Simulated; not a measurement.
# MgS (Niningerite) (Fm-3m): relaxation of cell and atoms with PBE

Aim: the relaxation of cell and atoms of MgS (Niningerite) with PBE.

Program: an electronic-structure code. These are calculated values, not measurements. Logs are shortened: lines on timing, memory, paths and dates and some standing lists are left out, and cuts for length are marked.

### Step 1. The crystal as given

It takes space group Fm-3m (No. 225, cubic). Conventional cell: a = 5.203 Å, b = 5.203 Å, c = 5.203 Å, α = 90.00°, β = 90.00°, γ = 90.00°. S (site symmetry m-3m) has 6 Mg at 2.60 Å as nearest neighbours. Mg (site symmetry m-3m) has 6 S at 2.60 Å as nearest neighbours.

### Step 2. Relaxation of cell and atoms, PBE, target pressure 30 GPa, at which the enthalpy is minimised

Input file input.yaml:

```yaml
crystal:
  lattice:
    - [0.0, 2.60165, 2.60165]
    - [2.60165, 0.0, 2.60165]
    - [2.60165, 2.60165, 0.0]
  atoms:
    - { symbol: S, position: [0.5, 0.5, 0.5] }
    - { symbol: Mg, position: [0.0, 0.0, 0.0] }
hamiltonian:
  xc: pbe
  pseudopotentials: { kind: paw }
kpoints:
  mp_grid: { grid: [9, 9, 9] }
scf:
  occupations: { method: fermi_dirac, width: 0.05 }
output:
  forces: true
  stress: true
  eigenvalues: true
  write_density: true
  write_potential: true
  elf: true
  volumetric_format: npy
relax:
  f_tol: 0.01
  max_steps: 40
  cell: { stress_tol: 0.05, p_target: 30.0 }
```

Potentials or basis: built-in PAW.

On the command line:

```sh
$ dft run input.yaml --threads 2 --pin off --max-ram 5632MiB --backend cpu --events-out ev --progress --plain --runs-dir out
```

What it wrote:

```text
Warning: RAYON_NUM_THREADS=2 ignored (pool sized by the plan → 2); use --threads N
Engine: dft, aarch64-unknown-linux-gnu
Pseudopotentials: kind: paw
Pseudopotential: S, paw, valence charge 6, recommended cutoff 420 eV (normal), S.paw
Pseudopotential: Mg, paw, valence charge 10, recommended cutoff 420 eV (normal), Mg.paw
Functional definition: PBE
  parameter kappa = 0.804
  parameter beta = 0.06672455060314922
  exchange = pbe_x(kappa = kappa, mu = beta*pi^2/3)
  correlation = pbe_c(beta = beta)
Crystal: 2 atoms, lattice volume = 35.219 Å³
Basis set: ecut = 420 eV, 701 PW (Γ), exchange–correlation on 50×50×50 points (8 copies of the dense FFT grid, shifted against one another)
Bands: 12, of which v1, the nominal top of the filled ones, is band 8 counted from 1 (7 counted from 0)
Symmetry: 48 space group operations
Space group: Fm-3m (ITA 225), of the structure as read, at distance tolerance 3.3e-5 Å
k-points: 35 of 729
Non-local potential: S, projectors of the file, l = 0: 2, l = 1: 2, l = 2: 2
Non-local potential: Mg, projectors of the file, l = 0: 3, l = 1: 2, l = 2: 1
PAW form: soft (Blöchl's): semilocal exchange-correlation on the pseudo side does not see the compensation charge
PAW one-centre angular grid: S, 110 points (default); XC on 64 Gauss nodes
PAW one-centre angular grid: Mg, 110 points (default); XC on 64 Gauss nodes
Initial density: superposition of atomic densities (neutral atoms: chi_scale 0, normalization atom), corrected by the library's trained network
Initial wavefunctions: pseudopotential atomic-orbital guess
Functional: x = pbe(κ = 0.804, μ = 0.2195149727645171), c = pbe(β = 0.06672455060314922)
SCF iter   1: F=—  HF=-2828.747093 eV  |F-HF|=—  |Δ(HF+E_count)|=         —  Δρ=4.25e-4  dr2=4.67e-5  ethr=1.77e-3  ⟨swp⟩=6.6  Hψ=2548  notcnv=0
preconditioner: auto → none  [insulator: Δε(μ)=2.912 eV  Ē_g=11.749 eV  σ=0.050 eV  W_gap=1.00  n_scr=8 (ndim 8)  ℏωp=17.7 eV  f_vac=0.000  D(μ)=0.00/eV (n_scr^D=0)  ε∞_Penn≈3.3]
SCF iter   2: F=—  HF=-2828.746959 eV  |F-HF|=—  |Δ(HF+E_count)|=   1.34e-4  Δρ=3.13e-4  dr2=4.48e-5  ethr=2.92e-7  ⟨swp⟩=3.1  Hψ=1089  notcnv=0
SCF iter   3: F=—  HF=-2828.746977 eV  |F-HF|=—  |Δ(HF+E_count)|=   1.83e-5  Δρ=1.47e-4  dr2=7.94e-6  ethr=2.80e-7  ⟨swp⟩=2.0  Hψ=556  notcnv=0
SCF iter   4: F=—  HF=-2828.746980 eV  |F-HF|=—  |Δ(HF+E_count)|=   2.55e-6  Δρ=7.02e-5  dr2=2.42e-6  ethr=4.96e-8  ⟨swp⟩=2.0  Hψ=555  notcnv=0
SCF iter   5: F=—  HF=-2828.746979 eV  |F-HF|=—  |Δ(HF+E_count)|=   6.53e-7  Δρ=3.04e-5  dr2=5.15e-7  ethr=1.51e-8  ⟨swp⟩=1.9  Hψ=524  notcnv=0
SCF iter   6: F=-2828.746979 eV  HF=-2828.746979 eV  |F-HF|=3.01e-8  |Δ(HF+E_count)|=   1.70e-7  Δρ=8.51e-6  dr2=4.10e-8  ethr=6.25e-10  ⟨swp⟩=6.2  Hψ=2181  notcnv=0
SCF 1 converged in 6 iterations: F = -2828.746979 eV  dr2 = 4.10e-8
relax step   1: F+E_penalty+E_count = -2828.74697865 eV  Δ(F+E_penalty+E_count) = +0.000e0 eV  max|allowed force component| = 3.944e-30 eV/Å  Δτ_max = 0.0000 Å  P = +1.162 GPa  Ω = 35.219 Å³  (6 SCF iters, dr2 threshold 1.00e-7 eV, accepted)
Crystal: 2 atoms, lattice volume = 30.315 Å³
Basis set: ecut = 420 eV, 609 PW (Γ), exchange–correlation on 50×50×50 points (8 copies of the dense FFT grid, shifted against one another)
Initial density: handed on by an earlier stage of this run
Initial wavefunctions: those handed on with the density
iter 1 solved again at ethr=4.71e-5 eV; its pass at ethr=3.10e-3 eV (dr2=7.54e-3 eV) is discarded
SCF iter   1: F=—  HF=-2828.501162 eV  |F-HF|=—  |Δ(HF+E_count)|=         —  Δρ=4.59e-3  dr2=7.43e-3  ethr=4.71e-5  ⟨swp⟩=1.1  Hψ=3115  notcnv=0
preconditioner: auto → none  [insulator: Δε(μ)=3.221 eV  Ē_g=12.630 eV  σ=0.050 eV  W_gap=1.00  n_scr=8 (ndim 8)  ℏωp=19.1 eV  f_vac=0.000  D(μ)=0.00/eV (n_scr^D=0)  ε∞_Penn≈3.3]
SCF iter   2: F=—  HF=-2828.497027 eV  |F-HF|=—  |Δ(HF+E_count)|=   4.13e-3  Δρ=1.99e-3  dr2=1.05e-3  ethr=4.65e-5  ⟨swp⟩=3.0  Hψ=826  notcnv=0
SCF iter   3: F=—  HF=-2828.496575 eV  |F-HF|=—  |Δ(HF+E_count)|=   4.52e-4  Δρ=4.64e-4  dr2=4.96e-5  ethr=6.56e-6  ⟨swp⟩=2.1  Hψ=653  notcnv=0
[... 10 lines left out ...]
SCF iter   3: F=—  HF=-2828.012953 eV  |F-HF|=—  |Δ(HF+E_count)|=   2.89e-4  Δρ=4.34e-4  dr2=3.15e-5  ethr=3.08e-6  ⟨swp⟩=3.0  Hψ=717  notcnv=0
SCF iter   4: F=—  HF=-2828.012942 eV  |F-HF|=—  |Δ(HF+E_count)|=   1.09e-5  Δρ=6.20e-5  dr2=5.50e-7  ethr=1.97e-7  ⟨swp⟩=2.0  Hψ=560  notcnv=0
[... 6 lines left out ...]
SCF iter   1: F=—  HF=-2828.167052 eV  |F-HF|=—  |Δ(HF+E_count)|=         —  Δρ=1.08e-3  dr2=3.87e-4  ethr=2.48e-6  ⟨swp⟩=1.8  Hψ=3047  notcnv=0
preconditioner: auto → none  [insulator: Δε(μ)=3.367 eV  Ē_g=13.098 eV  σ=0.050 eV  W_gap=1.00  n_scr=8 (ndim 8)  ℏωp=19.8 eV  f_vac=0.000  D(μ)=0.00/eV (n_scr^D=0)  ε∞_Penn≈3.3]
SCF iter   2: F=—  HF=-2828.166870 eV  |F-HF|=—  |Δ(HF+E_count)|=   1.82e-4  Δρ=4.09e-4  dr2=3.57e-5  ethr=2.42e-6  ⟨swp⟩=2.1  Hψ=545  notcnv=0
SCF iter   3: F=—  HF=-2828.166841 eV  |F-HF|=—  |Δ(HF+E_count)|=   2.92e-5  Δρ=1.26e-4  dr2=2.83e-6  ethr=2.23e-7  ⟨swp⟩=2.9  Hψ=726  notcnv=0
SCF iter   4: F=-2828.166840 eV  HF=-2828.166840 eV  |F-HF|=2.32e-8  |Δ(HF+E_count)|=   3.61e-7  Δρ=1.69e-5  dr2=4.09e-8  ethr=1.25e-9  ⟨swp⟩=6.3  Hψ=2530  notcnv=0
SCF 4 converged in 4 iterations: F = -2828.166840 eV  dr2 = 4.09e-8
relax step   4: F+E_penalty+E_count = -2828.16684017 eV  Δ(F+E_penalty+E_count) = -1.539e-1 eV  max|allowed force component| = 9.861e-31 eV/Å  Δτ_max = 0.0000 Å  P = +29.619 GPa  Ω = 28.017 Å³  energy of the carried Pulay correction = +2.130e-4 eV  (4 SCF iters, dr2 threshold 2.00e-7 eV, accepted)
Crystal: 2 atoms, lattice volume = 27.958 Å³
iter 1 solved again at ethr=1.44e-8 eV; its pass at ethr=3.10e-3 eV (dr2=2.30e-6 eV) is discarded
SCF iter   1: F=—  HF=-2828.156012 eV  |F-HF|=—  |Δ(HF+E_count)|=         —  Δρ=8.01e-5  dr2=2.11e-6  ethr=1.44e-8  ⟨swp⟩=2.0  Hψ=2891  notcnv=0
preconditioner: auto → none  [insulator: Δε(μ)=3.377 eV  Ē_g=13.114 eV  σ=0.050 eV  W_gap=1.00  n_scr=8 (ndim 8)  ℏωp=19.9 eV  f_vac=0.000  D(μ)=0.00/eV (n_scr^D=0)  ε∞_Penn≈3.3]
SCF iter   2: F=-2828.156001 eV  HF=-2828.156001 eV  |F-HF|=1.73e-7  |Δ(HF+E_count)|=   1.07e-5  Δρ=2.68e-5  dr2=1.55e-7  ethr=1.25e-9  ⟨swp⟩=6.5  Hψ=2385  notcnv=0
SCF 5 converged in 2 iterations: F = -2828.156001 eV  dr2 = 1.55e-7
relax step   5: F+E_penalty+E_count = -2828.15600131 eV  Δ(F+E_penalty+E_count) = +1.084e-2 eV  max|allowed force component| = 1.841e-30 eV/Å  Δτ_max = 0.0000 Å  P = +29.995 GPa  Ω = 27.958 Å³  energy of the carried Pulay correction = +2.149e-4 eV  (2 SCF iters, dr2 threshold 2.00e-7 eV, accepted)
Basis set: ecut = 420 eV, 537 PW (Γ), exchange–correlation on 48×48×48 points (8 copies of the dense FFT grid, shifted against one another)
Initial wavefunctions: pseudopotential atomic-orbital guess (no wavefunctions were taken with the density)
iter 1 solved again at ethr=1.69e-7 eV; its pass at ethr=3.10e-3 eV (dr2=2.71e-5 eV) is discarded
SCF iter   1: F=—  HF=-2828.155641 eV  |F-HF|=—  |Δ(HF+E_count)|=         —  Δρ=9.03e-5  dr2=3.24e-7  ethr=1.69e-7  ⟨swp⟩=3.0  Hψ=3624  notcnv=0
preconditioner: auto → none  [insulator: Δε(μ)=3.376 eV  Ē_g=13.114 eV  σ=0.050 eV  W_gap=1.00  n_scr=8 (ndim 8)  ℏωp=19.9 eV  f_vac=0.000  D(μ)=0.00/eV (n_scr^D=0)  ε∞_Penn≈3.3]
SCF iter   2: F=—  HF=-2828.155628 eV  |F-HF|=—  |Δ(HF+E_count)|=   1.25e-5  Δρ=4.36e-5  dr2=7.09e-8  ethr=2.02e-9  ⟨swp⟩=2.2  Hψ=686  notcnv=0
SCF iter   3: F=—  HF=-2828.155629 eV  |F-HF|=—  |Δ(HF+E_count)|=   3.98e-7  Δρ=6.30e-6  dr2=1.87e-9  ethr=4.43e-10  ⟨swp⟩=2.0  Hψ=696  notcnv=0
SCF iter   4: F=—  HF=-2828.155629 eV  |F-HF|=—  |Δ(HF+E_count)|=   9.22e-9  Δρ=4.95e-7  dr2=5.62e-11  ethr=1.17e-11  ⟨swp⟩=2.0  Hψ=700  notcnv=0
SCF iter   5: F=-2828.155629 eV  HF=-2828.155629 eV  |F-HF|=1.82e-12  |Δ(HF+E_count)|=  2.05e-11  Δρ=1.48e-7  dr2=1.77e-12  ethr=1.00e-12  ⟨swp⟩=5.6  Hψ=1565  notcnv=0
SCF 6 converged in 5 iterations: F = -2828.155629 eV  dr2 = 1.77e-12
relax step   6: F+E_penalty+E_count = -2828.15562855 eV  Δ(F+E_penalty+E_count) = +3.728e-4 eV  max|allowed force component| = 1.923e-30 eV/Å  Δτ_max = 0.0000 Å  P = +30.004 GPa  Ω = 27.958 Å³  stress off target by 4.44e-3 GPa  SCF on the basis re-selected at this cell (its energy is not comparable with the rows above)  (5 SCF iters)
basis re-selected at this cell: Δ(F+E_penalty+E_count) = +3.728e-4 eV, ΔP = +0.009 GPa vs the last step (what re-selecting the basis moved, of the pressure what is left beyond the Pulay correction that the steps carried, after the strain that the cell walked since its last selection, with what the two solves' SCF thresholds leave and, on support functions, any second-order correction that the steps lacked; it is no measure of the basis error at this ecutwfc). The dense FFT grid was sized anew with the basis: this SCF ran on 24×24×24 points, the steps before it on 25×25×25, so part of this shift can come from that change (see relax.cell in the input reference). This SCF's stress stands 4.44e-3 GPa from its target on what of the cell is left free (relax.cell.stress_tol is 5.00e-2 GPa) and its largest allowed force component is 1.92e-30 eV/Å (relax.f_tol is 1.00e-2 eV/Å): within both
SCF converged after 5 iterations
Free energy (F): -2828.155629 eV
Harris-Foulkes:  -2828.155629 eV  (|F-HF|=1.82e-12)
Internal energy: -2828.155629 eV  (E = F + TS)
E sigma→0 (E₀):  -2828.155629 eV
Fermi energy:    11.098746 eV
--- Per-component energies (eV) ---
  E_band       = -286.590299
  E_kinetic    = 192.242744
  E_local      = -1547.987241  (includes V_loc(G=0)·N_el)
  E_nonlocal   = 123.893747
  E_hartree    = 553.860099
  E_xc         = -130.705563
  E_vxc        = -130.993346  (∫ρ·V_xc dr)
  E_paw        = -892.225527  (= ΣΔE_a)
  E_vpaw       = -31.466378  (= ΣTr[D̂ρ^β])
  E_aug_tail   = -0.000008  (compensation charges beyond the density's cutoff)
  E_ewald      = -1127.233881
  E_smearing   = -0.000000  (= −TS)
  E_closure    = -0.000000  (closes the sum)
  Σ components = -2828.155629   (vs F -2828.155629, Δ=0.00e0)
--- Forces (eV/Å), atoms counted from 1 ---
  atom   1  S      0.00000000    -0.00000000    -0.00000000
  atom   2  Mg    -0.00000000     0.00000000    -0.00000000
  max |Σ_I F_I| component: 3.25e-30 eV/Å
--- Stress (GPa, compression-positive) ---
       30.004440      -0.000000      -0.000000
       -0.000000      30.004440      -0.000000
       -0.000000      -0.000000      30.004440
  P = ⅓ Tr σ = 30.0044 GPa (300.044 kbar)
--- Band table (eV; the first three rows and the last of 35) ---
  k-point 0: bands = ["-64.9474", "-31.6985", "-31.6985", "-31.6985", "-4.7864", "9.4236", "9.4236", "9.4236", "15.2491", "17.0575", "17.0575", "17.0575"]
  k-point 1: bands = ["-64.9472", "-31.7009", "-31.6988", "-31.6988", "-4.6170", "8.4176", "9.2913", "9.2913", "15.6892", "17.0939", "17.3589", "17.3589"]
  k-point 2: bands = ["-64.9469", "-31.7070", "-31.6996", "-31.6996", "-4.1369", "6.4719", "8.9931", "8.9931", "15.1778", "17.4569", "17.4569", "18.8138"]
  k-point 34: bands = ["-64.9457", "-31.7124", "-31.7099", "-31.7055", "-2.1886", "4.7322", "5.3949", "6.6086", "15.4071", "16.8456", "17.7202", "19.3092"]
--- Relaxed structure (5 steps of the walk, 5 accepted, 1 SCFs on fresh bases) ---
  F+E_penalty+E_count = -2828.15562855 eV   max|allowed force component| = 1.923e-30 eV/Å   (the final SCF, on the basis selected at the relaxed cell)
  cell:  # Å, volume = 27.9583 Å³
    - [-3.662298439353568e-34, 2.408946599259054, 2.408946599259054]
    - [2.408946599259054, -3.566760632317049e-34, 2.408946599259054]
    - [2.408946599259054, 2.408946599259054, 3.5986064982325106e-34]
  atoms:
    - { symbol: S, position: [0.5, 0.5, 0.5] }
    - { symbol: Mg, position: [-1.002452341023573e-35, 1.2337874966445913e-35, 1.1566757781041853e-35] }
```

It took 3 s on 2 threads of Arm Neoverse V2, shared host; peak memory 0.29 GiB.

Results:

| Quantity | Value |
| --- | --- |
| Free energy | -2828.1556 eV |
| Relaxed volume | 13.98 Å³/atom |
| Relaxed cell | a = 3.407 Å, b = 3.407 Å, c = 3.407 Å, α = 60.00°, β = 60.00°, γ = 60.00° |
| Space group after relaxing (to 0.05 Å) | Fm-3m (No. 225) |
| Energy change on relaxing (the enthalpy is what falls) | +295.7 meV/atom |
| Ionic steps | 6 |
| Pressure after relaxing | 30.0 GPa |
| Band gap on the k mesh | 3.38 eV, indirect (least direct gap 5.59 eV) |

Step by step:
```csv
step,energy change (eV),largest force (eV/Å),volume (Å³)
1,0.0000,0.0000,35.22
2,0.2504,0.0000,30.32
3,0.7340,0.0000,27.25
4,0.5801,0.0000,28.02
5,0.5910,0.0000,27.96
6,0.5914,0.0000,27.96
```

Final structure:
```
S Mg
1.0
     0.00000    2.40895    2.40895
     2.40895    0.00000    2.40895
     2.40895    2.40895    0.00000
S Mg
1 1
Cartesian
  2.4089 2.4089 2.4089
  0.0000 0.0000 0.0000
```

Caveat: the volume moved by over 15 %; odd divisions of the mesh miss points on the zone boundary, where band edges often lie, so the gap on the mesh can be too wide; the plane-wave basis is chosen anew once the cell has moved, so the energies of steps on either side of that aren't comparable. A k mesh can miss the band edges.
